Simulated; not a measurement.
An 11-atom cell of BaY2F8 (C2/m) from a materials database, relaxed with r2SCAN. Space group C2/m (No. 12), monoclinic; conventional cell a = 6.980 Å, b = 10.497 Å, c = 4.267 Å, β = 99.9°, 14.00 Å³ an atom. Ba is surrounded by 12 F at 2.72–2.92 Å; Y is surrounded by 8 F at 2.24–2.32 Å; F is surrounded by 2 Y at 2.28–2.32 Å and 2 Ba at 2.86–2.92 Å; F is surrounded by 2 Y at 2.26 Å and 1 Ba at 2.73 Å; F is surrounded by 2 Y at 2.24 Å and 1 Ba at 2.72 Å.

```
Ba Y F
1.0
     3.48981   -5.24840   -0.00383
     3.48981    5.24840   -0.00383
    -0.72718    0.00000    4.20466
Ba Y F
1 2 8
Direct
  0.00000 0.00000 0.50000
  0.32388 0.67612 0.00000
  0.67612 0.32388 0.00000
  0.67293 0.95248 0.93718
  0.95248 0.67293 0.93718
  0.60868 0.60868 0.27837
  0.74129 0.25871 0.50000
  0.25871 0.74129 0.50000
  0.39132 0.39132 0.72163
  0.04752 0.32707 0.06282
  0.32707 0.04752 0.06282
```

4 runs of the program on this cell differ in the functional (and in the settings that go with it). Levels are in eV from each run's valence top; v1 is the last filled band, c1 the first empty one.

Run A, mean stress 0.0 GPa (compression positive):
```tsv
point	v2	v1	c1	c2
Γ	-0.29	-0.10	7.98	8.58
Y	-0.30	-0.07	8.30	8.33
M	-0.32	0.00	8.68	8.82
```

Run B, mean stress +0.4 GPa (compression positive):
```tsv
point	v2	v1	c1	c2
Γ	-0.25	-0.08	10.28	11.00
Y	-0.27	-0.07	10.66	10.73
M	-0.29	0.00	11.09	11.25
```

Run C, mean stress +3.0 GPa (compression positive):
```tsv
point	v2	v1	c1	c2
Γ	-0.30	-0.11	7.30	7.89
Y	-0.30	-0.07	7.61	7.66
M	-0.33	0.00	8.00	8.13
```

Run D, mean stress +0.5 GPa (compression positive):
```tsv
point	v2	v1	c1	c2
Γ	-0.26	-0.08	9.50	10.20
Y	-0.28	-0.07	9.87	9.94
M	-0.30	0.00	10.29	10.45
```

Task: Match the runs to PBE, r2SCAN, HSE06, PBE0.

Result: A is r2SCAN, B is PBE0, C is PBE, D is HSE06. In order of the gap: PBE 7.30, r2SCAN 7.98, HSE06 9.50, PBE0 10.28 eV. The stress vanishes for r2SCAN, which relaxed the cell.

Spin-unpolarised throughout; all numbers are computed.

Spin-orbit coupling is left out.

The stress of a hybrid is loosely converged in these runs.

The meshes of the hybrids are coarse, so their gaps aren't converged to the digits shown.

Wall times with 11 atoms in the input: PBE band structure, 9.3 s; r2SCAN single point, 10 s; PBE relaxation, 29 s; r2SCAN relaxation, 34 s; PBE0 single point, 62 s; HSE06 single point, 64 s. They ran on one NVIDIA H100 GPU, with 2 threads of AMD EPYC 7R13 (Zen 3). The times give a sense of scale, and aren't a controlled comparison. The hosts were shared, and the program was a development build.
